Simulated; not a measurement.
**In2SbAs under changes of volume**

One of the cells (33.024 Å³/atom); the others are scaled copies at fixed shape and fractional positions:

```xyz
4
Lattice="2.2698 1.3105 7.4014 -2.2698 1.3105 7.4014 0.0000 -2.6210 7.4014" Properties=species:S:1:pos:R:3 pbc="T T T"
Sb    0.0000    0.0000   13.8707
In    0.0000    0.0000   10.9940
In    0.0000    0.0000    0.1090
As    0.0000    0.0000    2.7814
```

The cell comes from a database or a generator and needn't be the stable form of this composition.

```yaml
Program: an electronic-structure code
Functional: PBE
Potentials_or_basis: built-in PAW
Cutoff: "420 eV (not typed: the program's choice for these potentials)"
k_mesh: 7 × 7 × 7
Occupations: fermi-dirac, width 0.05 eV
Spin: no spin polarisation
```

```tsv
volume (Å³/atom)	energy over the lowest point (meV/atom)	pressure (GPa)	largest force (eV/Å)
31.043	17.56	3.0	0.107
31.703	7.51	1.9	0.080
32.364	?	?	?
33.024	0.00	0.0	0.034
33.685	1.62	-0.8	0.030
34.345	6.31	-1.5	0.033
35.006	13.73	-2.1	0.035
```

What does the run at 32.364 Å³/atom give?

Energy over the lowest point 1.82 meV/atom; pressure 0.9 GPa; largest force 0.056 eV/Å.

Worked out: A Birch-Murnaghan fit of order 3 (a polynomial in V^(-2/3)) to the other rows has its minimum at 33.03 Å³/atom with B0 = V·E''(V) = 42 GPa and B' = 4.9 at fixed shape and positions, which overstates the stiffness. It gives 1.81 meV/atom at 32.364 Å³/atom, against the run's 1.82, and -dE/dV = 0.9 GPa, against 0.9.

Energies are extrapolated to zero smearing.

Cost: 7 timed runs behind this (PBE single point; inputs of 4 atoms) took 6.4 to 8.8 s of wall time each (median 6.8 s), on 2 threads of Intel Xeon Platinum 8488C (Sapphire Rapids). Launch command: `dft run input.yaml --threads 2 --pin off --max-ram 5120MiB --backend cpu --events-out ev --progress --plain --runs-dir out`. The hosts were shared, so the times are rough. The program was a development build.
